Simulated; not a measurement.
The system is TaCuN2.

```xyz
4
Lattice="1.5680 0.9053 5.8127 -1.5680 0.9053 5.8127 0.0000 -1.8106 5.8127" Properties=species:S:1:pos:R:3 pbc="T T T"
Ta    0.0000    0.0000    8.7190
Cu    0.0000    0.0000    0.0000
N     0.0000    0.0000   15.3629
N     0.0000    0.0000    2.0751
```

Program: an electronic-structure code. Alike in all runs: task band structure; potentials or basis built-in PAW; no spin polarisation; cell as given; k mesh 10 × 10 × 10.

**Question.** Order these runs on this cell by their pressure, lowest first.
A. level LDA; cutoff (eV) 420; smearing fermi-dirac 0.05 eV; points for each segment of the path 14
B. level PBEsol; cutoff (eV) 420; smearing fermi-dirac 0.05 eV; points for each segment of the path 14
C. level r2SCAN; cutoff (eV) 500; smearing fixed; level r2scan; run kind scf

**Answer.** A (12.5 GPa), B (17.6 GPa), C (20.9 GPa).

Caveats: the PAW data sets come from PBE, with cores solved anew for the run's functional, which leaves a small shift of forces and pressure; so large a pressure means that the cell lies far from this level's equilibrium, or that cutoff or potentials fall short (some runs).

Not every run made on this cell is shown here.

Wall times with 4 atoms in the input: r2SCAN band structure, 7.8 s on 2 threads of AMD EPYC 7R13 (Zen 3); PBEsol band structure, 9.3 s on 2 threads of Intel Xeon at 2.7 GHz; LDA band structure, 11 s on one thread of Intel Xeon at 2.3 GHz. Each time covers all that its run computed. The hosts were shared, and the program was a development build.
